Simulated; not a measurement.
Clean, relaxed (110) surface of InAs, space group F-43m (No. 216) (top face towards +c; atoms held fixed, by place in the list: 1, 2, 3, 4):

```
CELL_PARAMETERS angstrom
4.30449 0.00000 0.00000
0.00000 6.08747 0.00000
0.00000 0.00000 23.45673
ATOMIC_POSITIONS crystal
In 0.50000 0.50000 0.36237
As 0.00000 0.25000 0.36237
In 0.00000 0.00000 0.45412
As 0.50000 0.75000 0.45412
In 0.50000 0.50694 0.55096
As 0.00000 0.25896 0.54561
In 0.00000 0.93854 0.61842
As 0.50000 0.72539 0.64829
```

All numbers below come from DFT PBEsol, scalar-relativistic, plane waves, PAW. Plane waves to 420 eV, a k mesh through Γ of 7×5×1 on the computed 8-atom cell and Gaussian smearing (0.10 eV); no spin polarisation. The cell repeats along c with a dipole correction in the vacuum.

The adsorption energy is E(slab + adsorbate) − E(slab) − E(free adsorbate, spin-polarised where open-shell). With the adsorbate the cell is lengthened along c to keep the vacuum.

Q: Cl (atom) is put at the hollow (As-As-In) at (0.00, 0.46), 0.6 Å under the top layer site, one adsorbate per 26.2 Å². What structure does it relax to?

A: E_ads = -2.57 eV. Contacts: Cl–In 2.40 Å.

```xyz
9
Lattice="4.3045 0.0000 0.0000 0.0000 6.0875 0.0000 0.0000 0.0000 25.4567" Properties=species:S:1:pos:R:3 pbc="T T T"
In    2.1522    3.0437    8.5000
As    0.0000    1.5219    8.5000
In    0.0000    0.0000   10.6522
As    2.1522    4.5656   10.6522
In    2.1522    3.0870   12.9471
As    0.0000    1.5444   12.7643
In    0.0000   -0.0049   14.9420
As    2.1522    4.5618   15.0965
Cl    0.0000    1.8594   16.4497
```

Each end is the local minimum or symmetric point that its start leads to. The slab is only 6.5 Å thick, so the energies aren't converged with thickness.

Spin polarisation was left out, and a magnetic state may lie lower.

Wall time of the runs, where recorded: PBEsol cell relaxation (2 atoms), 39 s on one thread; PBEsol relaxation (3 runs, 8 to 9 atoms), 26 s to 5.7 min each on 2 to 4 threads; PBEsol single point, 7.1 min on one thread. They ran on various AMD EPYC and Intel Xeon processors (where recorded). This isn't a like-for-like benchmark. Some hosts were shared with other jobs. The program was a development build.
